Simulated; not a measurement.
A run of the program:

The input input.yaml:

```yaml
crystal:
  lattice:
    - [4.2222385088, 0.0, 0.0]
    - [-2.1111192544, 3.6565658095, 0.0]
    - [0.0, 0.0, 6.56608415]
  atoms:
    - { symbol: Er, position: [0.0, 0.0, 0.0], spin: 3.0 }
    - { symbol: Ge, position: [0.3333333333, 0.6666666667, 0.25666414] }
    - { symbol: Ge, position: [0.6666666667, 0.3333333333, 0.74333586] }
    - { symbol: Al, position: [0.3333333333, 0.6666666667, 0.64592182] }
    - { symbol: Al, position: [0.6666666667, 0.3333333333, 0.35407818] }
hamiltonian:
  xc: r2scan
  pseudopotentials: { kind: paw }
magnetization:
  spin_polarized: true
kpoints:
  mp_grid: { grid: [7, 7, 4] }
  band_path:
    path:
      - [[0.0, 0.0, 0.0], [0.5, 0.0, 0.0], [0.3333333333, 0.3333333333, 0.0], [0.0, 0.0, 0.0], [0.0, 0.0, 0.5], [0.5, 0.0, 0.5], [0.3333333333, 0.3333333333, 0.5], [0.0, 0.0, 0.5]]
      - [[0.5, 0.0, 0.5], [0.5, 0.0, 0.0]]
      - [[0.3333333333, 0.3333333333, 0.0], [0.3333333333, 0.3333333333, 0.5]]
    npoints: 14
scf:
  occupations: { method: fermi_dirac, width: 0.05 }
  n_extra_bands: 12
output:
  forces: true
  stress: true
  eigenvalues: true
  fatbands: true
  write_density: true
  write_potential: true
  elf: true
  volumetric_format: npy
```

Potentials or basis: built-in PAW.

The run is started by

```sh
$ dft run input.yaml --threads 2 --pin off --max-ram 5632MiB --backend cpu --events-out ev --progress --plain --runs-dir out
```

Hardware: 2 threads of Intel(R) Xeon(R) Platinum 8259CL CPU @ 2.50GHz (Skylake/Cascade Lake) (shared host).

**Question.** How long does it take, and how much memory?

**Answer.** Wall time 4.7 min on 2 threads of Intel(R) Xeon(R) Platinum 8259CL CPU @ 2.50GHz (Skylake/Cascade Lake) (shared host), peak memory 1.9 GiB. Counts: scf iterations 44, plane waves 2597, k points 28, bands 40.
